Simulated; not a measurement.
# PbO (Litharge) (P4/nmm): a series of runs

The runs below take PbO (Litharge) through band structure, single point, equation of state, with RPBE, BLYP.

All numbers are computed with an electronic-structure code; they aren't measurements. Logs are shortened: lines on timing, memory, paths and dates and some standing lists are left out, and cuts for length are marked.

**1. The crystal as given**

The structure is tetragonal, space group P4/nmm (No. 129). Conventional cell: a = 3.990 Å, b = 3.990 Å, c = 5.010 Å, α = 90.00°, β = 90.00°, γ = 90.00°. Around Pb (site symmetry 4mm) lie 4 O at 2.33 Å. O (site symmetry -4m2) has 4 Pb at 2.33 Å as nearest neighbours.

**2. Band structure, RPBE**

The input, input.yaml:

```yaml
crystal:
  lattice:
    - [3.99, 0.0, 0.0]
    - [0.0, 3.99, 0.0]
    - [0.0, 0.0, 5.01]
  atoms:
    - { symbol: Pb, position: [0.5, 0.0, 0.76] }
    - { symbol: Pb, position: [0.0, 0.5, 0.24] }
    - { symbol: O, position: [0.5, 0.5, 0.0] }
    - { symbol: O, position: [0.0, 0.0, 0.0] }
hamiltonian:
  xc: rpbe
  pseudopotentials: { kind: paw }
kpoints:
  mp_grid: { grid: [7, 7, 6] }
  band_path:
    path:
      - [[0.0, 0.0, 0.0], [0.0, 0.5, 0.0], [0.5, 0.5, 0.0], [0.0, 0.0, 0.0], [0.0, 0.0, 0.5], [0.0, 0.5, 0.5], [0.5, 0.5, 0.5], [0.0, 0.0, 0.5]]
      - [[0.0, 0.5, 0.0], [0.0, 0.5, 0.5]]
      - [[0.5, 0.5, 0.0], [0.5, 0.5, 0.5]]
    npoints: 14
scf:
  occupations: { method: fermi_dirac, width: 0.05 }
  n_extra_bands: 10
output:
  forces: true
  stress: true
  eigenvalues: true
  fatbands: false
```

Potentials or basis: built-in PAW.

Launch:

```bash
> dft run input.yaml --threads 2 --pin off --max-ram 5120MiB --backend cpu --events-out ev --progress --plain --runs-dir out
```

Output:

```text
Warning: RAYON_NUM_THREADS=2 ignored (pool sized by the plan → 2); use --threads N
scf.n_extra_bands = 10 over 20 filled bands (N_el = 40.0): the run solves 30 bands
Engine: dft, aarch64-unknown-linux-gnu
Pseudopotentials: kind: paw
Pseudopotential: Pb, paw, valence charge 14, recommended cutoff 420 eV (normal), Pb.paw
Pseudopotential: O, paw, valence charge 6, recommended cutoff 420 eV (normal), O.paw
Functional definition: RPBE
  parameter kappa = 0.804
  parameter beta = 0.06672455060314922
  exchange = rpbe_x(kappa = kappa, mu = beta*pi^2/3)
  correlation = pbe_c(beta = beta)
Crystal: 4 atoms, lattice volume = 79.760 Å³
Basis set: ecut = 420 eV, 1569 PW (Γ), exchange–correlation on 54×54×72 points (8 copies of the dense FFT grid, shifted against one another)
Bands: 30, of which v1, the nominal top of the filled ones, is band 20 counted from 1 (19 counted from 0)
Symmetry: 16 space group operations
Space group: P4/nmm (ITA 129), of the structure as read, at distance tolerance 4.3e-5 Å
k-points: 40 of 294
Non-local potential: Pb, projectors of the file, l = 0: 2, l = 1: 2, l = 2: 2, l = 3: 2
Non-local potential: O, projectors of the file, l = 0: 2, l = 1: 2, l = 2: 1
PAW form: soft (Blöchl's): semilocal exchange-correlation on the pseudo side does not see the compensation charge
PAW frozen core: Pb, regenerated for the run's functional, and the local potential with it (the file was generated under x = pbe(κ = 0.804, μ = 0.2195149727645171), c = pbe(β = 0.06672455060314922))
PAW frozen core: O, regenerated for the run's functional, and the local potential with it (the file was generated under x = pbe(κ = 0.804, μ = 0.2195149727645171), c = pbe(β = 0.06672455060314922))
PAW one-centre angular grid: Pb, 590 points (default); XC on 64 Gauss nodes
PAW one-centre angular grid: O, 110 points (default); XC on 64 Gauss nodes
Initial density: superposition of atomic densities (neutral atoms: chi_scale 0, normalization atom), corrected by the library's trained network
Initial wavefunctions: pseudopotential atomic-orbital guess
Functional: x = rpbe, c = pbe(β = 0.06672455060314922)
SCF iter   1: F=—  HF=-24981.068668 eV  |F-HF|=—  |Δ(HF+E_count)|=         —  Δρ=4.18e-3  dr2=1.50e-2  ethr=1.77e-3  ⟨swp⟩=7.1  Hψ=6001  notcnv=0  defer=35
preconditioner: auto → Resta (q_TF=auto, 2.432 Å⁻¹)  ε∞=3.0  [insulator: Δε(μ)=1.493 eV  Ē_g=18.781 eV  σ=0.050 eV  W_gap=1.00  n_scr=18 (ndim 8)  ℏωp=26.3 eV  f_vac=0.035  D(μ)=0.00/eV (n_scr^D=0)  ε∞_Penn≈3.0]
SCF iter   2: F=—  HF=-24981.067406 eV  |F-HF|=—  |Δ(HF+E_count)|=   1.26e-3  Δρ=2.34e-3  dr2=2.48e-3  ethr=3.74e-5  ⟨swp⟩=2.1  Hψ=2475  notcnv=0  defer=105
SCF iter   3: F=—  HF=-24981.067372 eV  |F-HF|=—  |Δ(HF+E_count)|=   3.41e-5  Δρ=9.95e-4  dr2=8.38e-4  ethr=6.21e-6  ⟨swp⟩=2.4  Hψ=1522  notcnv=0  defer=105
SCF iter   4: F=—  HF=-24981.067508 eV  |F-HF|=—  |Δ(HF+E_count)|=   1.36e-4  Δρ=2.80e-4  dr2=5.17e-5  ethr=2.10e-6  ⟨swp⟩=2.9  Hψ=1899  notcnv=0  defer=105
SCF iter   5: F=—  HF=-24981.067544 eV  |F-HF|=—  |Δ(HF+E_count)|=   3.61e-5  Δρ=6.75e-5  dr2=4.20e-6  ethr=1.29e-7  ⟨swp⟩=2.0  Hψ=1396  notcnv=0  defer=105
SCF iter   6: F=—  HF=-24981.067553 eV  |F-HF|=—  |Δ(HF+E_count)|=   9.10e-6  Δρ=1.57e-5  dr2=2.27e-7  ethr=1.05e-8  ⟨swp⟩=2.1  Hψ=1901  notcnv=0  defer=105
SCF iter   7: F=-24981.067554 eV  HF=-24981.067554 eV  |F-HF|=7.43e-8  |Δ(HF+E_count)|=   6.65e-7  Δρ=6.02e-6  dr2=2.99e-8  ethr=2.50e-10  ⟨swp⟩=11.6  Hψ=7092  notcnv=0
SCF 1 converged in 7 iterations: F = -24981.067554 eV  dr2 = 2.99e-8
NSCF: frozen V_eff on 129 k-points
SCF converged after 7 iterations
Free energy (F): -24981.067554 eV
Harris-Foulkes:  -24981.067554 eV  (|F-HF|=7.43e-8)
Internal energy: -24981.067554 eV  (E = F + TS)
E sigma→0 (E₀):  -24981.067554 eV
Entropy (-TS):   -0.000000 eV (-0.000 meV/atom)
Fermi energy:    9.380285 eV
--- Per-component energies (eV) ---
  E_band       = -99.881919
  E_kinetic    = 928.796300
  E_local      = -3096.324997  (includes V_loc(G=0)·N_el)
  E_nonlocal   = 796.197546
  E_hartree    = 1233.019151
  E_xc         = -590.373283
  E_vxc        = -452.710191  (∫ρ·V_xc dr)
  E_paw        = -21162.131440  (= ΣΔE_a)
  E_vpaw       = -741.882310  (= ΣTr[D̂ρ^β])
  E_aug_tail   = 0.004789  (compensation charges beyond the density's cutoff)
  E_ewald      = -3090.369968
  E_core_change = 0.114349  (= ΣΔE_core)
  E_smearing   = -0.000000  (= −TS)
  E_closure    = -0.000000  (closes the sum)
  Σ components = -24981.067554   (vs F -24981.067554, Δ=0.00e0)
--- Forces (eV/Å), atoms counted from 1 ---
  atom   1  Pb     0.00000000     0.00000000    -0.15480722
  atom   2  Pb     0.00000000     0.00000000     0.15480722
  atom   3  O      0.00000000     0.00000000    -0.00000000
  atom   4  O      0.00000000     0.00000000    -0.00000000
  max |Σ_I F_I| component: 1.39e-16 eV/Å
--- Stress (GPa, compression-positive) ---
        6.127367       0.000000       0.000000
        0.000000       6.127367       0.000000
        0.000000       0.000000       4.536076
  P = ⅓ Tr σ = 5.5969 GPa (55.969 kbar)
--- Band table (eV; the first three rows and the last of 40) ---
  k-point 0: bands = ["-9.6947", "-9.2040", "-7.4480", "-7.4480", "-7.3915", "-7.3764", "-7.3093", "-7.2346", "-7.2303", "-7.2303", "-7.2137", "-5.9176", "1.5396", "1.9030", "4.4938", "4.4938", "6.9861", "7.0722", "7.0722", "8.6457", "11.1184", "14.2194", "14.2194", "14.3374", "15.3240", "15.3240", "16.2150", "16.7693", "19.0414", "22.6120"]
  k-point 1: bands = ["-9.6887", "-9.1998", "-7.4369", "-7.4369", "-7.3852", "-7.3807", "-7.3035", "-7.2436", "-7.2436", "-7.2388", "-7.2195", "-5.9138", "0.8234", "2.7903", "4.5333", "4.5333", "6.9757", "7.0662", "7.0662", "8.4893", "10.9450", "13.5772", "13.5772", "14.0711", "16.0692", "16.0692", "16.2569", "16.9285", "20.1983", "22.6445"]
  k-point 2: bands = ["-9.6766", "-9.1913", "-7.4085", "-7.4085", "-7.4027", "-7.3559", "-7.2884", "-7.2764", "-7.2764", "-7.2501", "-7.2347", "-5.9062", "0.2475", "3.7903", "4.6155", "4.6155", "6.9557", "7.0518", "7.0518", "8.0268", "10.7911", "12.8886", "12.8886", "13.3190", "16.9778", "16.9778", "17.1057", "17.2896", "22.0986", "22.7192"]
  k-point 39: bands = ["-9.3743", "-9.3518", "-7.3524", "-7.3291", "-7.3037", "-7.2792", "-7.2773", "-7.2707", "-7.2584", "-7.2581", "-6.4439", "-6.3604", "0.6243", "0.7737", "4.5717", "4.9265", "6.4625", "6.6823", "7.4675", "7.6551", "12.1194", "12.2344", "12.8537", "13.6801", "14.4487", "15.1467", "19.8151", "19.8945", "22.7723", "23.2615"]
```

Wall time 11 s (2 threads of Arm Neoverse N1, shared host); peak memory 0.39 GiB.

What came out:

```yaml
Free_energy: -24981.0676 eV
Pressure: 5.6 GPa
Largest_force: 0.155 eV/Å
Band_gap_on_the_k_mesh: 1.46 eV, indirect (least direct gap 2.45 eV)
Band_gap_along_the_path: 1.20 eV, indirect (least direct gap 2.17 eV)
```

Forces on the atoms (eV/Å):
```
Pb   0.000  0.000 -0.155
Pb   0.000  0.000  0.155
O    0.000  0.000  0.000
O    0.000  0.000  0.000
```

Levels at the corners of the path, in eV from the valence-band top:
```csv
point,band 16,band 17,band 18,band 19,band 20,band 21,band 22,band 23,band 24,band 25
Γ,-4.15,-1.66,-1.58,-1.58,0.00,2.47,5.57,5.57,5.69,6.68
X,-3.11,-2.91,-2.91,-1.65,-1.65,3.44,3.44,6.64,6.64,6.70
M,-3.33,-1.68,-1.68,-0.97,-0.97,1.20,1.20,5.35,5.35,7.91
Γ,-4.15,-1.66,-1.58,-1.58,0.00,2.47,5.57,5.57,5.69,6.68
Z,-3.99,-1.70,-1.61,-1.61,-0.95,2.15,3.98,3.98,4.29,8.70
R,-3.58,-2.87,-2.87,-0.99,-0.99,3.13,3.13,6.27,6.27,7.42
A,-3.80,-2.26,-2.26,-0.97,-0.97,3.45,3.45,4.82,4.82,5.84
Z,-3.99,-1.70,-1.61,-1.61,-0.95,2.15,3.98,3.98,4.29,8.70
X,-3.11,-2.91,-2.91,-1.65,-1.65,3.44,3.44,6.64,6.64,6.70
R,-3.58,-2.87,-2.87,-0.99,-0.99,3.13,3.13,6.27,6.27,7.42
M,-3.33,-1.68,-1.68,-0.97,-0.97,1.20,1.20,5.35,5.35,7.91
A,-3.80,-2.26,-2.26,-0.97,-0.97,3.45,3.45,4.82,4.82,5.84
```

Caveat: the k mesh misses the band edges, so the gap on the mesh is wider than the one along the path; spin-orbit coupling is left out, which as a rule narrows the gap of such compounds by several tenths of an eV; the PAW data sets come from PBE, with cores solved anew for the run's functional, which leaves a small shift of forces and pressure.

**3. Single point, BLYP, 18.74 Å³/atom (volume scaled by 0.94)**

The input, input.yaml:

```yaml
crystal:
  lattice:
    - [3.9085485738, 0.0, 0.0]
    - [0.0, 3.9085485738, 0.0]
    - [0.0, 0.0, 4.9077264047]
  atoms:
    - { symbol: Pb, position: [0.5, 0.0, 0.76] }
    - { symbol: Pb, position: [0.0, 0.5, 0.24] }
    - { symbol: O, position: [0.5, 0.5, 0.0] }
    - { symbol: O, position: [0.0, 0.0, 0.0] }
hamiltonian:
  xc: blyp
  pseudopotentials: { kind: paw }
kpoints:
  mp_grid: { grid: [7, 7, 6] }
scf:
  occupations: { method: fermi_dirac, width: 0.05 }
output:
  forces: true
  stress: true
  eigenvalues: true
```

Potentials or basis: built-in PAW.

Launch:

```bash
> dft run input.yaml --threads 2 --pin off --max-ram 5120MiB --backend cpu --events-out ev --progress --plain --runs-dir out
```

Wall time 3.7 s (2 threads of Arm Neoverse N1, shared host); peak memory 0.36 GiB.

Results (log left out):

```
Free energy            : -25007.3199 eV
Pressure               : 13.5 GPa
Largest force          : 1.144 eV/Å
Band gap on the k mesh : 1.44 eV, indirect (least direct gap 2.59 eV)
```

Caveat: odd divisions of the mesh miss points on the zone boundary, where band edges often lie, so the gap on the mesh can be too wide; the pressure holds a Pulay correction of +0.4 GPa for the finite cutoff; spin-orbit coupling is left out, which as a rule narrows the gap of such compounds by several tenths of an eV; the PAW data sets come from PBE, with cores solved anew for the run's functional, which leaves a small shift of forces and pressure; forces of over 1 eV/Å show positions far from the minimum, so gaps and moduli don't describe the material at rest.

**4. Single point, BLYP, 19.14 Å³/atom (volume scaled by 0.96)**

input.yaml, as its differences from that of step 3:

```diff
@@ -2,5 +2,5 @@
   lattice:
-    - [3.9085485738, 0.0, 0.0]
-    - [0.0, 3.9085485738, 0.0]
-    - [0.0, 0.0, 4.9077264047]
+    - [3.9360744706, 0.0, 0.0]
+    - [0.0, 3.9360744706, 0.0]
+    - [0.0, 0.0, 4.942288997]
   atoms:
@@ -21 +21,5 @@
   eigenvalues: true
+  write_density: true
+  write_potential: true
+  elf: true
+  volumetric_format: npy
```

Launch:

```bash
> dft run input.yaml --threads 2 --pin off --max-ram 5120MiB --backend cpu --events-out ev --progress --plain --runs-dir out
```

It took 5 s on 2 threads of Arm Neoverse N1, shared host; peak memory 0.36 GiB.

The run converged. Its results:

```
Free energy            : -25007.4414 eV
Pressure               : 11.0 GPa
Largest force          : 0.822 eV/Å
Band gap on the k mesh : 1.47 eV, indirect (least direct gap 2.56 eV)
```

Caveat: odd divisions of the mesh miss points on the zone boundary, where band edges often lie, so the gap on the mesh can be too wide; the pressure holds a Pulay correction of +0.4 GPa for the finite cutoff; spin-orbit coupling is left out, which as a rule narrows the gap of such compounds by several tenths of an eV; the PAW data sets come from PBE, with cores solved anew for the run's functional, which leaves a small shift of forces and pressure.

**5. Single point, BLYP, 19.54 Å³/atom (volume scaled by 0.98)**

input.yaml, as its differences from that of step 4:

```diff
@@ -2,5 +2,5 @@
   lattice:
-    - [3.9360744706, 0.0, 0.0]
-    - [0.0, 3.9360744706, 0.0]
-    - [0.0, 0.0, 4.942288997]
+    - [3.9632206696, 0.0, 0.0]
+    - [0.0, 3.9632206696, 0.0]
+    - [0.0, 0.0, 4.9763748258]
   atoms:
@@ -21,5 +21 @@
   eigenvalues: true
-  write_density: true
-  write_potential: true
-  elf: true
-  volumetric_format: npy
```

Launch:

```bash
> dft run input.yaml --threads 2 --pin off --max-ram 5120MiB --backend cpu --events-out ev --progress --plain --runs-dir out
```

Run time: 4 s. Hardware: 2 threads of Arm Neoverse N1, shared host; peak memory 0.36 GiB.

The run converged. Its results:

- Free energy: -25007.5394 eV
- Pressure: 8.7 GPa
- Largest force: 0.524 eV/Å
- Band gap on the k mesh: 1.50 eV, indirect (least direct gap 2.53 eV)

Caveat: odd divisions of the mesh miss points on the zone boundary, where band edges often lie, so the gap on the mesh can be too wide; the pressure holds a Pulay correction of +0.4 GPa for the finite cutoff; spin-orbit coupling is left out, which as a rule narrows the gap of such compounds by several tenths of an eV; the PAW data sets come from PBE, with cores solved anew for the run's functional, which leaves a small shift of forces and pressure.

**6. Single point, BLYP, 19.94 Å³/atom**

input.yaml, as its differences from that of step 5:

```diff
@@ -2,5 +2,5 @@
   lattice:
-    - [3.9632206696, 0.0, 0.0]
-    - [0.0, 3.9632206696, 0.0]
-    - [0.0, 0.0, 4.9763748258]
+    - [3.99, 0.0, 0.0]
+    - [0.0, 3.99, 0.0]
+    - [0.0, 0.0, 5.01]
   atoms:
```

Potentials or basis: built-in PAW.

Launch:

```bash
> dft run input.yaml --threads 2 --pin off --max-ram 5120MiB --backend cpu --events-out ev --progress --plain --runs-dir out
```

It took 4 s on 2 threads of Arm Neoverse N1, shared host; peak memory 0.36 GiB.

The run converged. Its results:

```yaml
Free_energy: -25007.6160 eV
Pressure: 6.7 GPa
Largest_force: 0.247 eV/Å
Band_gap_on_the_k_mesh: 1.53 eV, indirect (least direct gap 2.47 eV)
```

Caveat: odd divisions of the mesh miss points on the zone boundary, where band edges often lie, so the gap on the mesh can be too wide; the pressure holds a Pulay correction of +0.4 GPa for the finite cutoff; spin-orbit coupling is left out, which as a rule narrows the gap of such compounds by several tenths of an eV; the PAW data sets come from PBE, with cores solved anew for the run's functional, which leaves a small shift of forces and pressure.

**7. Single point, BLYP, 20.34 Å³/atom (volume scaled by 1.02)**

input.yaml, as its differences from that of step 6:

```diff
@@ -2,5 +2,5 @@
   lattice:
-    - [3.99, 0.0, 0.0]
-    - [0.0, 3.99, 0.0]
-    - [0.0, 0.0, 5.01]
+    - [4.0164246111, 0.0, 0.0]
+    - [0.0, 4.0164246111, 0.0]
+    - [0.0, 0.0, 5.0431797749]
   atoms:
@@ -21 +21,5 @@
   eigenvalues: true
+  write_density: true
+  write_potential: true
+  elf: true
+  volumetric_format: npy
```

Launch:

```bash
> dft run input.yaml --threads 2 --pin off --max-ram 5120MiB --backend cpu --events-out ev --progress --plain --runs-dir out
```

It took 5.4 s on 2 threads of Arm Neoverse N1, shared host; peak memory 0.37 GiB.

Results (log left out):

```yaml
Free_energy: -25007.6736 eV
Pressure: 4.9 GPa
Largest_force: 0.010 eV/Å
Band_gap_on_the_k_mesh: 1.55 eV, indirect (least direct gap 2.40 eV)
```

Caveat: odd divisions of the mesh miss points on the zone boundary, where band edges often lie, so the gap on the mesh can be too wide; the pressure holds a Pulay correction of +0.4 GPa for the finite cutoff; spin-orbit coupling is left out, which as a rule narrows the gap of such compounds by several tenths of an eV; the PAW data sets come from PBE, with cores solved anew for the run's functional, which leaves a small shift of forces and pressure.

**8. Single point, BLYP, 20.74 Å³/atom (volume scaled by 1.04)**

input.yaml, as its differences from that of step 7:

```diff
@@ -2,5 +2,5 @@
   lattice:
-    - [4.0164246111, 0.0, 0.0]
-    - [0.0, 4.0164246111, 0.0]
-    - [0.0, 0.0, 5.0431797749]
+    - [4.0425060212, 0.0, 0.0]
+    - [0.0, 4.0425060212, 0.0]
+    - [0.0, 0.0, 5.0759286131]
   atoms:
@@ -21,5 +21 @@
   eigenvalues: true
-  write_density: true
-  write_potential: true
-  elf: true
-  volumetric_format: npy
```

Launch:

```bash
> dft run input.yaml --threads 2 --pin off --max-ram 5120MiB --backend cpu --events-out ev --progress --plain --runs-dir out
```

It took 4.2 s on 2 threads of Arm Neoverse N1, shared host; peak memory 0.36 GiB.

Results (log left out):

- Free energy: -25007.7140 eV
- Pressure: 3.2 GPa
- Largest force: 0.248 eV/Å
- Band gap on the k mesh: 1.57 eV, indirect (least direct gap 2.34 eV)

Caveat: odd divisions of the mesh miss points on the zone boundary, where band edges often lie, so the gap on the mesh can be too wide; the pressure holds a Pulay correction of +0.4 GPa for the finite cutoff; spin-orbit coupling is left out, which as a rule narrows the gap of such compounds by several tenths of an eV; the PAW data sets come from PBE, with cores solved anew for the run's functional, which leaves a small shift of forces and pressure.

**9. Single point, BLYP, 21.14 Å³/atom (volume scaled by 1.06)**

input.yaml, as its differences from that of step 8:

```diff
@@ -2,5 +2,5 @@
   lattice:
-    - [4.0425060212, 0.0, 0.0]
-    - [0.0, 4.0425060212, 0.0]
-    - [0.0, 0.0, 5.0759286131]
+    - [4.0682551615, 0.0, 0.0]
+    - [0.0, 4.0682551615, 0.0]
+    - [0.0, 0.0, 5.1082602403]
   atoms:
@@ -21 +21,5 @@
   eigenvalues: true
+  write_density: true
+  write_potential: true
+  elf: true
+  volumetric_format: npy
```

Potentials or basis: built-in PAW.

Launch:

```bash
> dft run input.yaml --threads 2 --pin off --max-ram 5120MiB --backend cpu --events-out ev --progress --plain --runs-dir out
```

Run time: 5.5 s. Hardware: 2 threads of Arm Neoverse N1, shared host; peak memory 0.37 GiB.

The run converged. Its results:

```yaml
Free_energy: -25007.7387 eV
Pressure: 1.8 GPa
Largest_force: 0.469 eV/Å
Band_gap_on_the_k_mesh: 1.59 eV, indirect (least direct gap 2.28 eV)
```

Caveat: odd divisions of the mesh miss points on the zone boundary, where band edges often lie, so the gap on the mesh can be too wide; the pressure holds a Pulay correction of +0.4 GPa for the finite cutoff; spin-orbit coupling is left out, which as a rule narrows the gap of such compounds by several tenths of an eV; the PAW data sets come from PBE, with cores solved anew for the run's functional, which leaves a small shift of forces and pressure.

**10. Equation of state, BLYP**

Potentials or basis: built-in PAW.

No new run: the results of the series are fitted here.

What came out:

| Item | Value |
| --- | --- |
| Equilibrium volume | 21.66 Å³/atom (rough: see the caveat) |
| Bulk modulus at fixed shape and positions | 67 GPa (rough) |

Energy against volume, from the lowest point:
```tsv
volume (Å³/atom)	energy (meV/atom)
18.744	104.69
19.142	74.33
19.541	49.83
19.940	30.66
20.339	16.26
20.738	6.17
21.136	0.00
```

Caveat: the potentials were made for another functional, which shifts forces and pressure; the minimum lies near or beyond the end of the volumes run; the cell was scaled at fixed shape and fractional positions, which overstates the stiffness of a crystal with free parameters, most of all of layers and chains. The run has no spin-orbit coupling, so splittings on Pb are missing.
